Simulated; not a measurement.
Vacancy hop by nudged elastic band: Na2Se

Launch command:

```bash
dft run input.yaml --threads 4 --pin off --max-ram 8192MiB --backend cpu --events-out ev --progress --plain --runs-dir out
```

Input:

```yaml
crystal:
  lattice:
    - [0.0, 6.762184, 6.762184]
    - [6.762184, 0.0, 6.762184]
    - [6.762184, 6.762184, 0.0]
  atoms:
    - { symbol: Se, position: [-0.00405492, 0.00114048, 0.00427936] }
    - { symbol: Na, position: [0.12623188, 0.1211642, 0.12619265] }
    - { symbol: Na, position: [0.37367134, 0.37671748, 0.37253144] }
    - { symbol: Se, position: [-0.00159711, -0.00020759, 0.50335474] }
    - { symbol: Na, position: [0.37115344, 0.37653335, 0.87587162] }
    - { symbol: Se, position: [0.00377446, 0.49792656, 0.00163646] }
    - { symbol: Na, position: [0.12653234, 0.62698159, 0.12518854] }
    - { symbol: Na, position: [0.37546227, 0.87653426, 0.37472794] }
    - { symbol: Se, position: [-0.00011736, 0.49917744, 0.50223944] }
    - { symbol: Na, position: [0.12413948, 0.62384101, 0.62591652] }
    - { symbol: Na, position: [0.37023199, 0.87487267, 0.87665271] }
    - { symbol: Se, position: [0.49881083, -0.00160048, 0.0003353] }
    - { symbol: Na, position: [0.62675603, 0.12243892, 0.12175084] }
    - { symbol: Na, position: [0.87256576, 0.37518255, 0.3796222] }
    - { symbol: Se, position: [0.50475308, -0.00734531, 0.49958156] }
    - { symbol: Na, position: [0.62796075, 0.12494363, 0.62492516] }
    - { symbol: Na, position: [0.87406304, 0.3777545, 0.8749146] }
    - { symbol: Se, position: [0.5003964, 0.4972614, 0.00472265] }
    - { symbol: Na, position: [0.62275645, 0.62234869, 0.12805766] }
    - { symbol: Na, position: [0.87806615, 0.87535611, 0.37473072] }
    - { symbol: Se, position: [0.50091811, 0.49454302, 0.50186365] }
    - { symbol: Na, position: [0.62570211, 0.62516853, 0.62620876] }
    - { symbol: Na, position: [0.873385, 0.87530693, 0.87539153] }
kpoints:
  mp_grid: { grid: [2, 2, 2] }
magnetization:
  spin_polarized: false
scf:
  occupations: { method: fermi_dirac, width: 0.1 }
hamiltonian:
  pseudopotentials: { kind: paw }
  xc: lda
basis:
  ecutwfc: 420
neb:
  images: 5
  relax_end_points: true
  climbing: true
  f_tol: 0.1
  max_iterations: 40
  order_check: false
  final_atoms:
    - { symbol: Se, position: [-0.00405492, 0.00114048, 0.00427936] }
    - { symbol: Na, position: [0.12623188, 0.1211642, 0.12619265] }
    - { symbol: Na, position: [0.37367134, 0.37671748, 0.37253144] }
    - { symbol: Se, position: [-0.00159711, -0.00020759, 0.50335474] }
    - { symbol: Na, position: [0.37115344, 0.37653335, 0.87587162] }
    - { symbol: Se, position: [0.00377446, 0.49792656, 0.00163646] }
    - { symbol: Na, position: [0.12653234, 0.62698159, 0.12518854] }
    - { symbol: Na, position: [0.1241269, 1.1232533, 0.62587472] }
    - { symbol: Se, position: [-0.00011736, 0.49917744, 0.50223944] }
    - { symbol: Na, position: [0.12413948, 0.62384101, 0.62591652] }
    - { symbol: Na, position: [0.37023199, 0.87487267, 0.87665271] }
    - { symbol: Se, position: [0.49881083, -0.00160048, 0.0003353] }
    - { symbol: Na, position: [0.62675603, 0.12243892, 0.12175084] }
    - { symbol: Na, position: [0.87256576, 0.37518255, 0.3796222] }
    - { symbol: Se, position: [0.50475308, -0.00734531, 0.49958156] }
    - { symbol: Na, position: [0.62796075, 0.12494363, 0.62492516] }
    - { symbol: Na, position: [0.87406304, 0.3777545, 0.8749146] }
    - { symbol: Se, position: [0.5003964, 0.4972614, 0.00472265] }
    - { symbol: Na, position: [0.62275645, 0.62234869, 0.12805766] }
    - { symbol: Na, position: [0.87806615, 0.87535611, 0.37473072] }
    - { symbol: Se, position: [0.50091811, 0.49454302, 0.50186365] }
    - { symbol: Na, position: [0.62570211, 0.62516853, 0.62620876] }
    - { symbol: Na, position: [0.873385, 0.87530693, 0.87539153] }
```

Origin of the cell: a database entry, scaled a little.

The cell is 2×2×2 cells of Na2Se with one Na taken out; atom 8 (Na) hops into the empty site, 3.37 Å away before the end points are relaxed. All atoms were shaken by about 0.02 Å first.

Output (shortened):

```
Warning: neb: disabling space-group detection — the band's intermediate images generally break the endpoint symmetry, so no spatial operation reduces the k-mesh or symmetrises the density, ex […]
Pseudopotentials: kind: paw
Pseudopotential: Se, paw, valence charge 16, recommended cutoff 420 eV (normal), Se.paw
Pseudopotential: Na, paw, valence charge 9, recommended cutoff 420 eV (normal), Na.paw
Functional definition: SPW92
  exchange = slater_x
  correlation = pw_c
parallel-image band execution: 4 concurrent image workers
NEB image 0
Crystal: 23 atoms, lattice volume = 618.431 Å³
Basis set: ecut = 420 eV, 12039 PW (Γ)
Bands: 158, of which v1, the nominal top of the filled ones, is band 132 counted from 1 (131 counted from 0)
Symmetry: 1 space group operations
k-points: 8
[… 6 lines left out …]
Initial density: superposition of atomic densities (neutral atoms: chi_scale 0, normalization atom), corrected by the library's trained network
Functional: x = slater, c = lda
SCF iter   1: F=—  HF=-65087.957835 eV  Δρ=6.59e-3  dr2=2.78e-1  defer=19
SCF iter   2: F=—  HF=-65087.888446 eV  Δρ=4.41e-3  dr2=6.63e-2  defer=143
SCF iter   3: F=—  HF=-65087.845053 eV  Δρ=8.01e-4  dr2=7.53e-3  defer=143
[… 3 lines left out …]
SCF iter   7: F=—  HF=-65087.843441 eV  Δρ=1.03e-5  dr2=1.43e-6  defer=108
SCF iter   8: F=—  HF=-65087.843440 eV  Δρ=3.38e-6  dr2=1.58e-7  defer=108
SCF iter   9: F=-65087.843440 eV  HF=-65087.843440 eV  Δρ=1.09e-6  dr2=1.58e-8
NEB iter   1: max|band force component| = 7.643e-1 eV/Å  barrier→ = 0.4621 eV  barrier← = 0.4616 eV  Δτ_max = 0.1231 Å  (62 SCF iters)
NEB iter   2: max|band force component| = 1.399e-1 eV/Å  barrier→ = 0.2953 eV  barrier← = 0.2947 eV  CI = image 3  Δτ_max = 0.0372 Å  (38 SCF iters)
NEB iter   3: max|band force component| = 2.788e-2 eV/Å  barrier→ = 0.2812 eV  barrier← = 0.2807 eV  CI = image 3  Δτ_max = 0.0000 Å  (35 SCF iters)
--- NEB band (7 images, 3 band iterations, 135 SCF iterations, 41 more in tests of the images' electronic states and relaxations of end points) ---
  forward barrier  = 0.281227 eV
  backward barrier = 0.280720 eV
  lagrangian_above_aufbau_ev (what the smearing adds, to first order; not taken off the barriers): saddle image -0.243160 eV, end points -0.237488 and -0.235495 eV
  climbing image's point = of an order that was not read
  energies are F+E_penalty+E_count in eV, relative to image 0
  image     s (Å)  Δ vs image 0  max|band force component| (eV/Å)
      0    0.0000      0.000000                                 —
      1    0.5236      0.072885                          1.177e-2
      2    1.0472      0.214152                          1.735e-2
  *   3    1.5707      0.281227                          2.788e-2
      4    2.0961      0.213804                          1.673e-2
      5    2.6214      0.072120                          1.096e-2
      6    3.1466      0.000506                                 —
```

The converged band:

```
image  path over all atoms (Å)  ΔF (eV)   Na x     y  z (Å)
    0                     0.00    0.000   8.63  5.08   8.45
    1                     0.52    0.073   9.10  5.08   8.45
    2                     1.05    0.214   9.62  5.08   8.45
    3                     1.57    0.281  10.14  5.08   8.45
    4                     2.10    0.214  10.67  5.08   8.45
    5                     2.62    0.072  11.19  5.08   8.45
    6                     3.15    0.001  11.67  5.08   8.44
```

Highest image (3), forces in eV/Å:

```xyz
23
Lattice="0.000 6.762 6.762 6.762 0.000 6.762 6.762 6.762 0.000" Properties=species:S:1:pos:R:3:forces:R:3 pbc="T T T" image=3
Se   -0.030    0.040   -0.041   -0.002   -0.004    0.004
Na    1.674    1.754    1.643    0.006    0.000    0.001
Na    5.091    5.118    5.007   -0.006    0.000    0.001
Se    3.383    3.217   -0.178    0.000   -0.028   -0.028
Na    8.482    8.459    5.064    0.008    0.000    0.000
Se    3.383   -0.009    3.359    0.000   -0.004   -0.004
Na    5.046    1.697    5.064   -0.008    0.000    0.000
Na   10.145    5.078    8.446    0.000    0.000    0.000
Se    6.732    3.354    3.407   -0.002    0.004   -0.004
Na    8.437    5.038    5.121    0.006    0.001    0.000
Na   11.854    8.402    8.486   -0.006    0.001    0.000
Se    0.033    3.354    3.407    0.002    0.004   -0.004
Na    1.674    5.119    5.008    0.006   -0.001    0.000
Na    5.091    8.517    8.405   -0.006   -0.001    0.000
Se    3.383    6.939    3.545    0.000    0.027    0.028
Na    5.158    8.459    5.064    0.009    0.000    0.000
Na    8.303   11.840    8.446   -0.007    0.000    0.000
Se    3.383    3.403    6.770    0.000    0.003    0.004
Na    5.224    5.078    8.445    0.008    0.000    0.000
Na    8.369    8.459   11.827   -0.009    0.000    0.000
Se    6.795    6.802    6.722    0.002   -0.004    0.004
Na    8.437    8.402    8.486    0.006    0.000   -0.001
Na   11.853   11.800   11.884   -0.006    0.000   -0.001
```

Barrier of this path: 0.28 eV forwards, 0.28 eV backwards, after 3 band iterations.

Caveats: no moments, though an odd count or open d shells may carry them; the k mesh is coarse if the cell is a metal; a small cell with a neutral vacancy and no spin, whose shape can make like sites unlike; the cell is held at a rescaled volume, and strain moves barriers; the hop was drawn among near neighbours and need not be the easiest path; few images and a loose tolerance, and neither the top nor the ends were tested for their order.

Time: 2.8 min on 4 threads of Intel(R) Xeon(R) 6975P-C (Granite Rapids), on a shared host, peak memory 4.1 GiB, from the program's own first density.
